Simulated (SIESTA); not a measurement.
The system is ZrPbO3.

```
CELL_PARAMETERS angstrom
4.13400 0.00000 0.00000
0.00000 2.94500 2.94850
0.00000 -2.94500 2.94850
ATOMIC_POSITIONS crystal
Pb 0.00000 0.00000 0.00000
Zr 0.50000 0.53100 0.53100
O 0.00000 0.52000 0.52000
O 0.50000 0.03800 0.51800
O 0.50000 0.51800 0.03800
```

Base run:

* Program: SIESTA 5.4.2
* Functional: PBEsol
* Potentials or basis: PseudoDojo 0.4 standard (PBEsol files)
* Basis: DZP (energy shift 0.003 Ry; two zetas on semicore shells)
* Grid cutoff: 800 Ry
* Energy shift: 0.003 Ry
* k mesh: 7 × 7 × 7
* Occupations: fermi-dirac, width 0.05 eV
* Spin: no spin polarisation

Its results: band gap on the k mesh 2.56 eV, indirect (least direct gap 2.66 eV); pressure 1.3 GPa; largest force 0.988 eV/Å.

Q: The run is repeated on the same cell with these changes: functional from PBEsol to LDA; potentials or basis from PseudoDojo 0.4 standard (PBEsol files) to PseudoDojo 0.4 standard (LDA files). What comes out?

A: Band gap on the k mesh 2.54 eV, indirect (least direct gap 2.65 eV); pressure -2.6 GPa; largest force 0.982 eV/Å.

Caveats: spin-orbit coupling is left out, which as a rule narrows the gap of such compounds by several tenths of an eV; the mesh misses the band edges, which the band path finds closer together; the basis of atomic orbitals isn't converged, which shifts pressures, moduli and gaps.

Wall times with 5 atoms in the input: LDA band structure, 2 min; PBEsol band structure, 2.1 min. They ran on one thread of Intel Xeon Platinum 8488C (Sapphire Rapids). Launch command: `siesta < ZrPbO3.fdf > ZrPbO3.out 2>&1`. This isn't a like-for-like benchmark. The hosts were shared with other jobs, which can slow a run.
